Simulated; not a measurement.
SnS:

```
Sn S
1.0
     0.00000    3.26514    3.26514
     3.26514    0.00000    3.26514
     3.26514    3.26514    0.00000
Sn S
1 1
Direct
  0.00000 0.00000 0.00000
  0.25000 0.25000 0.25000
```

Measurements of this composition are mostly on another form, of space group No. 62.

Base run:

| Item | Value |
| --- | --- |
| Program | unnamed code |
| Functional | HSE06 |
| Potentials or basis | all-electron PAW datasets made for the crystal |
| Cutoff | 270 eV (chosen from the basis error) |
| k mesh | 4 × 4 × 4 |
| Occupations | fermi-dirac, width 0.05 eV |
| Spin | no spin polarisation |

Its results: pressure -0.7 GPa.

**Question.** The run is repeated on the same cell with these changes: functional from HSE06 to PBE; cutoff from 270 eV (chosen from the basis error) to 240 eV (chosen from the basis error). What comes out?

**Answer.** Pressure -0.3 GPa.

Caveats: some runs use coarse meshes.

Wall times with 2 atoms in the input: PBE single point, 9.2 s; HSE06 single point, 2.3 min. They ran on one thread of Intel Xeon at 2.5 GHz (Skylake/Cascade Lake). Each time covers all that its run computed. The hosts were shared, and the program was a development build.
